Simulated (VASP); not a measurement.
Wanted: the native input for a VASP 6.6.1 run.

| Property | Result |
| --- | --- |
| Task | single point |
| Functional | PBE |
| Potentials or basis | VASP PAW PBE potentials, release 64 (Al, Ga_d, N) |
| Cutoff | 520 eV |
| k mesh | 2 × 2 × 2, shifted |
| Occupations | gaussian, width 0.1 eV |
| Spin | no spin polarisation |
| Dipole correction | no |
| Further INCAR settings | LREAL = Auto; ALGO = Normal; EDIFF = 1e-06; NBANDS = 66; ISYM = 0 |

The structure of AlGaN2 lies in POSCAR:

```
AlGaN2
1.0
    1.5726413220     -2.7238946719     -5.0968937300
    1.5726413220     -2.7238946719      5.0968937300
   -6.2905652881      0.0000000001      0.0000000000
Al Ga N
4 4 8
Direct
    0.5003681150      0.4996318850      0.0000000000
    0.0003681150      0.9996318850      0.0000000000
    0.5003681150      0.4996318850      0.5000000000
    0.0003681150      0.9996318850      0.5000000000
    0.0847462283      0.5819204383      0.1666666667
    0.5847462283      0.0819204383      0.1666666667
    0.0847462283      0.5819204383      0.6666666667
    0.5847462283      0.0819204383      0.6666666667
    0.2774315133      0.3892351533      0.1666666667
    0.7774315133      0.8892351533      0.1666666667
    0.2774315133      0.3892351533      0.6666666667
    0.7774315133      0.8892351533      0.6666666667
    0.6859208050      0.3140791950      0.0000000000
    0.1859208050      0.8140791950      0.0000000000
    0.6859208050      0.3140791950      0.5000000000
    0.1859208050      0.8140791950      0.5000000000
```

The cell comes from a database or a generator and needn't be the stable form of this composition.

The cell isn't the ideal one: the relaxed cell repeated 4 times, on the trajectory's mesh.

The input as run:

INCAR

```
ALGO = Normal
EDIFF = 1E-6
ENCUT = 520
GGA = PE
ISIF = 2
ISMEAR = 0
ISYM = 0
LASPH = T
LCHARG = F
LREAL = Auto
LWAVE = F
NBANDS = 66
NELM = 100
PREC = Accurate
SIGMA = 0.1
```

KPOINTS

```
Automatic mesh
0
Gamma
  2 2 2
  0.5 0.5 0.5
```

Potentials or basis: VASP PAW PBE potentials, release 64 (Al, Ga_d, N).

Command:

```console
$ cat potpaw_PBE.64/Al/POTCAR potpaw_PBE.64/Ga_d/POTCAR potpaw_PBE.64/N/POTCAR > POTCAR
$ mpirun -np 1 vasp_std > vasp.out
```

It gave:

```
Pressure               : 4.9 GPa
Largest force          : 0.056 eV/Å
Band gap on the k mesh : 4.76 eV
```

Caveat: the k mesh is coarse (spacing up to 0.65 Å⁻¹), so the values aren't converged.

Wall time 82 s on 1 thread of AMD EPYC 9R45 96-Core Processor (Zen 5), on a shared host, peak memory 0.29 GiB.
